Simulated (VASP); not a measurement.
# NbC (Niobocarbide) (Fm-3m) in VASP: further runs

The runs below take NbC (Niobocarbide) through single point, relaxation of cell and atoms, with BLYP+D3(BJ).

All numbers are computed with VASP 6.6.1; they aren't measurements. Logs are shortened: lines on timing, memory, paths and dates and some standing lists are left out, and cuts for length are marked.

## (1) The cell of the first run

The structure is cubic, space group Fm-3m (No. 225). The conventional cell has a = 4.455 Å, b = 4.455 Å, c = 4.455 Å, α = 90.00°, β = 90.00°, γ = 90.00°. Nb (site symmetry m-3m) has 6 C at 2.23 Å within 2.9 Å. Within 2.9 Å of C (site symmetry m-3m) lie 6 Nb at 2.23 Å.

## (2) Single point, BLYP+D3(BJ)

Contents of INCAR:

```
PREC = Accurate
ENCUT = 520
EDIFF = 1E-6
ISMEAR = 0
SIGMA = 0.1
LREAL = False
LASPH = True
NELM = 80
ALGO = Normal
ISIF = 2
LWAVE = False
LCHARG = False
GGA = B5
ALDAX = 1.0
AGGAX = 1.0
AGGAC = 1.0
ALDAC = 0.0
IVDW = 12
VDW_S6 = 1.0
VDW_S8 = 2.6996
VDW_A1 = 0.4298
VDW_A2 = 4.2359
NBANDS = 16
```

Contents of KPOINTS:

```
regular mesh
0
Gamma
  14 14 14
```

Contents of POSCAR:

```
NbC
1.0
    0.0000000000      2.2276857506      2.2276857506
    2.2276857506      0.0000000000      2.2276857506
    2.2276857506      2.2276857506      0.0000000000
Nb C
1 1
Direct
    0.0000000000      0.0000000000      0.0000000000
    0.5000000000      0.5000000000      0.5000000000
```

Potentials or basis: VASP PAW PBE potentials, release 64 (Nb_sv, C).

Command:

```bash
> cat potpaw_PBE.64/Nb_sv/POTCAR potpaw_PBE.64/C/POTCAR > POTCAR
> mpirun -np 1 vasp_std > vasp.out
```

OUTCAR:

```text
PREC = Accurate
   ENCUT = 520
   EDIFF = 1E-6
   ISMEAR = 0
   LREAL = False
   LASPH = True
   NELM = 80
   ISIF = 2
   GGA = B5
   IVDW = 12
 IVDW          = 12

 ion  position               nearest neighbor table
   1  0.000  0.000  0.000-   2 2.23   2 2.23   2 2.23   2 2.23   2 2.23   2 2.23
   2  0.500  0.500  0.500-   1 2.23   1 2.23   1 2.23   1 2.23   1 2.23   1 2.23

  LATTYP: Found a face centered cubic cell.
 ALAT       =     4.4553715012

  Lattice vectors:

 A1 = (   0.0000000000,   2.2276857506,   2.2276857506)
 A2 = (   2.2276857506,   0.0000000000,   2.2276857506)
 A3 = (   2.2276857506,   2.2276857506,   0.0000000000)

Analysis of symmetry for initial positions (statically):
=====================================================================
 Subroutine PRICEL returns:
 Original cell was already a primitive cell.

 Routine SETGRP: Setting up the symmetry group for a
 face centered cubic supercell.

 Subroutine GETGRP returns: Found 48 space group operations
 (whereof 48 operations were pure point group operations)
 out of a pool of 48 trial point group operations.

The static configuration has the point symmetry O_h .

Analysis of symmetry for dynamics (positions and initial velocities):
=====================================================================
 Subroutine PRICEL returns:
 Original cell was already a primitive cell.

 Routine SETGRP: Setting up the symmetry group for a
 face centered cubic supercell.

 Subroutine GETGRP returns: Found 48 space group operations
 (whereof 48 operations were pure point group operations)
 out of a pool of 48 trial point group operations.

The dynamic configuration has the point symmetry O_h .

 Subroutine INISYM returns: Found 48 space group operations
 (whereof 48 operations are pure point group operations),
 and found     1 'primitive' translations

----------------------------------------------------------------------------------------

                                     Primitive cell

  volume of cell :      22.1102

  direct lattice vectors                    reciprocal lattice vectors
     0.000000000  2.227685751  2.227685751    -0.224448174  0.224448174  0.224448174
     2.227685751  0.000000000  2.227685751     0.224448174 -0.224448174  0.224448174
     2.227685751  2.227685751  0.000000000     0.224448174  0.224448174 -0.224448174

  length of vectors
     3.150423401  3.150423401  3.150423401     0.388755642  0.388755642  0.388755642

  position of ions in fractional coordinates (direct lattice)
     0.000000000  0.000000000  0.000000000
     0.500000000  0.500000000  0.500000000

  ion indices of the primitive-cell ions
   primitive index   ion index
                 1           1
                 2           2

----------------------------------------------------------------------------------------

 KPOINTS: regular mesh

Automatic generation of k-mesh.
 Grid dimensions read from file:
 generate k-points for:   14   14   14

 Generating k-lattice:

  Cartesian coordinates                     Fractional coordinates (reciprocal lattice)
    -0.016032012  0.016032012  0.016032012     0.071428571  0.000000000  0.000000000
     0.016032012 -0.016032012  0.016032012     0.000000000  0.071428571  0.000000000
     0.016032012  0.016032012 -0.016032012     0.000000000  0.000000000  0.071428571

  Length of vectors
     0.027768260  0.027768260  0.027768260

  Shift w.r.t. Gamma in fractional coordinates (k-lattice)
     0.000000000  0.000000000  0.000000000

 Subroutine IBZKPT returns following result:
 ===========================================

 Found    104 irreducible k-points:

 Following reciprocal coordinates:
            Coordinates               Weight
  0.000000  0.000000  0.000000      1.000000
  0.071429  0.000000  0.000000      8.000000
  0.142857  0.000000  0.000000      8.000000
  0.214286  0.000000  0.000000      8.000000
  0.285714  0.000000  0.000000      8.000000
  0.357143  0.000000  0.000000      8.000000
[... 16 lines left out ...]
  0.214286  0.142857  0.000000     24.000000
  0.285714  0.142857  0.000000     24.000000
 [... further k-points ...]
   k-points           NKPTS =    104   k-points in BZ     NKDIM =    104   number of bands    NBANDS=     16
   number of dos      NEDOS =    301   number of ions     NIONS =      2
   total plane-waves  NPLWV =  13824
   dimension x,y,z NGX =    24 NGY =   24 NGZ =   24
   dimension x,y,z NGXF=    48 NGYF=   48 NGZF=   48
   ions per type =               1   1
   NGX,Y,Z   is equivalent  to a cutoff of  12.66, 12.66, 12.66 a.u.
   NGXF,Y,Z  is equivalent  to a cutoff of  25.33, 25.33, 25.33 a.u.
 SYSTEM =  unknown system
   PREC   = accura    normal or accurate (medium, high low for compatibility)
   ISTART =      0    job   : 0-new  1-cont  2-samecut
   ICHARG =      2    charge: 1-file 2-atom 10-const
   ISPIN  =      1    spin polarized calculation?
   LNONCOLLINEAR =      F non collinear calculations
   LSORBIT =      F    spin-orbit coupling
   LASPH  =      T    aspherical Exc in radial PAW
   ENCUT  =  520.0 eV  38.22 Ry    6.18 a.u.   5.86  5.86  5.86*2*pi/ulx,y,z
   NELM   =     80;   NELMIN=  2; NELMDL= -5     # of ELM steps
   EDIFF  = 0.1E-05   stopping-criterion for ELM
   LREAL  =      F    real-space projection
   EDIFFG = 0.1E-04   stopping-criterion for IOM
   NSW    =      0    number of steps for IOM
   IBRION =     -1    ionic relax: 0-MD 1-quasi-New 2-CG
   NFREE  =      0    steps in history (QN), initial steepest desc. (CG)
   ISIF   =      2    stress and relaxation
   ISYM   =      2    0-nonsym 1-usesym 2-fastsym
   POTIM  = 0.5000    time-step for ionic-motion
   TEBEG  =    0.0;   TEEND  =   0.0 temperature during run
   PSTRESS=    0.0 pullay stress
   NELECT =      17.0000    total number of electrons
   NUPDOWN=      -1.0000    fix difference up-down
   EMIN   =  10.00;   EMAX   =-10.00  energy-range for DOS
   EFERMI =   0.00;   METHOD = LEGACY
   ISMEAR =     0;   SIGMA  =   0.10  broadening in eV -4-tet -1-fermi 0-gaus
   EFERMI_NEDOS =   21; number of points for ismear=-14 and -15
   IALGO  =     38    algorithm
   IMIX   =      4    mixing-type and parameters
     AMIX     =   0.40;   BMIX     =  1.00
     AMIX_MAG =   1.60;   BMIX_MAG =  1.00
  volume/ion in A,a.u.               =      11.06        74.60
  Fermi-wavevector in a.u.,A,eV,Ry     =   1.499779  2.834171 30.604081  2.249336
  Thomas-Fermi vector in A             =   2.611365
   LORBIT       =      0    0 simple, 1 ext, 2 COOP (PROOUT), +10 PAW based schemes
   GGA     = B5    functional components
   LHFCALC =     F    Hartree Fock is set to
   AEXX    =    0.0000 exact exchange contribution
   IVDW    =    12    specifies the selected vdW correction
   LEPSILON=     F    determine dielectric tensor
   LRPA    =     F    only Hartree local field effects (RPA)
 non-spin polarized calculation
 Gauss-broadening in eV      SIGMA  =   0.10
  energy-cutoff  :      520.00
  volume of cell :       22.11
 maximum number of plane-waves:       610
   NGX = 11   NGY = 11   NGZ = 11

 number of electron      17.0000000 magnetization

 Free energy of the ion-electron system (eV)
  ---------------------------------------------------
  ext. energy  EPLUGINS =         0.00000000
  ---------------------------------------------------
  free energy    TOTEN  =       -18.41635539 eV

  energy without entropy =      -18.41256489  energy(sigma->0) =      -18.41446014

 E-fermi :  13.2948     XC(G=0): -12.4447

 val. band max:       13.2898112909   @ k =   0.0714   0.0000   0.0000
 cond. band min:      13.3115306177   @ k =  -0.2143   0.2143   0.0714
 fundamental gap:      0.0217193269
 Fermi energy:        13.2948066617

 k-point     1 :       0.0000    0.0000    0.0000
  band No.  band energies     occupation
      1     -42.4657      2.00000
      2     -18.2680      2.00000
      3     -18.2680      2.00000
      4     -18.2680      2.00000
      5      -0.1402      2.00000
      6      11.9223      2.00000
[... 8 lines left out ...]
     15      23.7280      0.00000
     16      35.7709      0.00000

 k-point     2 :       0.0714    0.0000    0.0000
  band No.  band energies     occupation
      1     -42.4602      2.00000
      2     -18.3131      2.00000
      3     -18.2722      2.00000
      4     -18.2722      2.00000
      5      -0.0112      2.00000
      6      11.3397      2.00000
[... 8 lines left out ...]
     15      24.0338      0.00000
     16      34.7398      0.00000

 k-point     3 :       0.1429    0.0000    0.0000
  band No.  band energies     occupation
      1     -42.4449      2.00000
      2     -18.4378      2.00000
      3     -18.2838      2.00000
      4     -18.2838      2.00000
      5       0.3600      2.00000
      6      10.2978      2.00000
[... 8 lines left out ...]
     15      24.8366      0.00000
     16      32.9968      0.00000

 k-point     4 :       0.2143    0.0000    0.0000
  band No.  band energies     occupation
      1     -42.4228      2.00000
      2     -18.6139      2.00000
      3     -18.3006      2.00000
      4     -18.3006      2.00000
      5       0.9305      2.00000
      6       9.1614      2.00000
[... 8 lines left out ...]
     15      25.7851      0.00000
     16      31.7226      0.00000

 k-point     5 :       0.2857    0.0000    0.0000
  band No.  band energies     occupation
      1     -42.3980      2.00000
      2     -18.8039      2.00000
      3     -18.3191      2.00000
      4     -18.3191      2.00000
      5       1.6384      2.00000
      6       8.0444      2.00000
[... 8 lines left out ...]
     15      26.5956      0.00000
     16      29.6903      0.00000

 k-point     6 :       0.3571    0.0000    0.0000
  band No.  band energies     occupation
      1     -42.3756      2.00000
      2     -18.9705      2.00000
      3     -18.3357      2.00000
      4     -18.3357      2.00000
      5       2.4074      2.00000
      6       7.0147      2.00000
[... 8 lines left out ...]
     15      27.4844      0.00000
     16      27.8931      0.00000

 k-point     7 :       0.4286    0.0000    0.0000
  band No.  band energies     occupation
      1     -42.3600      2.00000
      2     -19.0836      2.00000
      3     -18.3471      2.00000
      4     -18.3471      2.00000
      5       3.1185      2.00000
      6       6.1636      2.00000
[... 8 lines left out ...]
     15      26.5806      0.00000
     16      26.5806      0.00000

 k-point     8 :       0.5000    0.0000    0.0000
  band No.  band energies     occupation
      1     -42.3544      2.00000
      2     -19.1234      2.00000
      3     -18.3511      2.00000
      4     -18.3511      2.00000
      5       3.4681      2.00000
      6       5.7705      2.00000
[... 8 lines left out ...]
     15      26.0700      0.00000
     16      26.0700      0.00000

 k-point     9 :       0.0714    0.0714    0.0000
  band No.  band energies     occupation
      1     -42.4584      2.00000
      2     -18.3099      2.00000
      3     -18.2826      2.00000
      4     -18.2826      2.00000
      5       0.0290      2.00000
      6      11.1776      2.00000
[... 8 lines left out ...]
     15      24.1372      0.00000
     16      34.5234      0.00000
[... 172 lines left out ...]
 k-point    19 :      -0.2143    0.0714    0.0000
  band No.  band energies     occupation
      1     -42.4109      2.00000
      2     -18.6812      2.00000
      3     -18.3504      2.00000
      4     -18.2939      2.00000
      5       1.2252      2.00000
      6       8.6205      2.00000
[... 8 lines left out ...]
     15      26.1873      0.00000
     16      29.7485      0.00000

 k-point    20 :      -0.1429    0.0714    0.0000
  band No.  band energies     occupation
      1     -42.4339      2.00000
      2     -18.5066      2.00000
      3     -18.3255      2.00000
      4     -18.2785      2.00000
      5       0.6248      2.00000
      6       9.7145      2.00000
[... 8 lines left out ...]
     15      25.3625      0.00000
     16      31.3556      0.00000

 k-point    21 :      -0.0714    0.0714    0.0000
  band No.  band energies     occupation
      1     -42.4515      2.00000
      2     -18.3740      2.00000
      3     -18.2977      2.00000
      4     -18.2707      2.00000
      5       0.1957      2.00000
      6      10.7751      2.00000
[... 8 lines left out ...]
     15      24.5077      0.00000
     16      33.2854      0.00000

 k-point    22 :       0.1429    0.1429    0.0000
  band No.  band energies     occupation
      1     -42.4380      2.00000
      2     -18.4243      2.00000
      3     -18.3235      2.00000
      4     -18.3235      2.00000
      5       0.4790      2.00000
      6       9.4234      2.00000
[... 8 lines left out ...]
     15      25.2538      0.00000
     16      32.5098      0.00000

 k-point    23 :       0.2143    0.1429    0.0000
  band No.  band energies     occupation
      1     -42.4214      2.00000
      2     -18.5374      2.00000
      3     -18.3498      2.00000
      4     -18.3402      2.00000
      5       0.8373      2.00000
      6       8.6811      2.00000
[... 8 lines left out ...]
     15      26.0624      0.00000
     16      31.1222      0.00000

 k-point    24 :       0.2857    0.1429    0.0000
  band No.  band energies     occupation
      1     -42.3998      2.00000
      2     -18.6939      2.00000
      3     -18.3736      2.00000
      4     -18.3589      2.00000
      5       1.3332      2.00000
      6       8.0190      2.00000
[... 8 lines left out ...]
     15      26.7260      0.00000
     16      29.8051      0.00000

 [... further k-points ...]

------------------------ aborting loop because EDIFF is reached ----------------------------------------

 Edisp (eV)   -2.26225

 E8    (eV) :    -1.6713

  FORCE on cell =-STRESS in cart. coord.  units (eV):
  Direction    XX          YY          ZZ          XY          YZ          ZX
  --------------------------------------------------------------------------------------
  -------------------------------------------------------------------------------------
  Total       0.01466     0.01466     0.01466    -0.00000     0.00000     0.00000
  in kB       1.06264     1.06264     1.06264    -0.00000     0.00000     0.00000
  external pressure =        1.06 kB  Pullay stress =        0.00 kB

 VOLUME and BASIS-vectors are now :
 -----------------------------------------------------------------------------
  energy-cutoff  :      520.00
  volume of cell :       22.11
      direct lattice vectors                 reciprocal lattice vectors
     0.000000000  2.227685751  2.227685751    -0.224448174  0.224448174  0.224448174
     2.227685751  0.000000000  2.227685751     0.224448174 -0.224448174  0.224448174
     2.227685751  2.227685751  0.000000000     0.224448174  0.224448174 -0.224448174

 POSITION                                       TOTAL-FORCE (eV/Angst)
 -----------------------------------------------------------------------------------
      0.00000      0.00000      0.00000        -0.000000      0.000000     -0.000000
      2.22769      2.22769      2.22769         0.000000     -0.000000      0.000000
 -----------------------------------------------------------------------------------
    total drift:                                0.000000     -0.000000     -0.000000

  FREE ENERGIE OF THE ION-ELECTRON SYSTEM (eV)
  ---------------------------------------------------
  free  energy   TOTEN  =       -20.6786008125 eV

  energy  without entropy=      -20.6748103037  energy(sigma->0) =      -20.67670556
```

Run time: 28 s. Hardware: 1 thread of Intel Xeon 6975P-C, shared host; peak memory 0.17 GiB.

What came out:

```
Free energy                : -20.6786 eV
Pressure                   : 0.1 GPa
Dispersion energy per atom : -1.131 eV
```

Levels at points of the mesh, in eV from the Fermi level:
| k point | band 7 | band 8 | band 9 | band 10 | band 11 | band 12 |
| --- | --- | --- | --- | --- | --- | --- |
| (0.00, 0.00, 0.00) | -1.37 | -1.37 | -0.35 | -0.35 | -0.35 | 0.28 |
| (0.50, 0.00, 0.00) | -5.23 | -5.23 | 2.02 | 2.02 | 3.47 | 6.13 |
| (0.50, 0.50, 0.00) | -3.78 | -1.38 | -1.38 | 1.90 | 3.10 | 3.10 |

Caveat: the PAW data sets were made with another functional, which shifts forces and pressure a little; pairwise dispersion overbinds metals, which lowers pressure and volume.

(Part 1 of 2 ends here.)
